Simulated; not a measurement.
Runs of the program on Cs. Symmetry: I4/mmm, No. 139, tetragonal system. The conventional cell has a = 5.500 Å, b = 5.500 Å, c = 8.194 Å, α = 90.00°, β = 90.00°, γ = 90.00°. This isn't the form of Cs at room conditions, which is bcc.

```tsv
level	cutoff (eV)	gap on the mesh (eV)	pressure (GPa)	relaxed volume (Å³/atom)
revPBE	420	none	0.0	129.20
r2SCAN	500	none	0.0	123.95
RPBE	420	none	0.0	131.18
LDA	420	none	0.0	(a)
BLYP	420	none	0.0	123.95
PBE	420	none	0.0	115.52
PBEsol	420	none	0.0	(b)
```

Alike in all rows: task relaxation of cell and atoms; potentials or basis built-in PAW; no spin polarisation; cell relaxed; k mesh 7 × 7 × 7; smearing fermi-dirac 0.05 eV.

Q: Estimate the missing entries.

A: (a) 96.43; (b) 108.77.

Caveats: the plane-wave basis is chosen anew once the cell has moved, so the energies of steps on either side of that aren't comparable; the PAW data sets come from PBE, with cores solved anew for the run's functional, which leaves a small shift of forces and pressure (some runs); the volume moved by over 15 % (some runs).

A k mesh can miss the band edges, and the runs leave out spin-orbit coupling on Cs.

A gap of «none» marks a metal or a gap under the smearing width.

Wall time of the runs: BLYP cell relaxation, 4.1 s; PBE cell relaxation, 6.5 s; revPBE cell relaxation, 7 s; RPBE cell relaxation, 7.2 s; LDA cell relaxation, 9.6 s; r2SCAN cell relaxation, 10 s; PBEsol cell relaxation, 13 s. They ran on 2 threads of Arm Neoverse V1. This isn't a like-for-like benchmark. The hosts were shared, so the times are rough. The program was a development build.
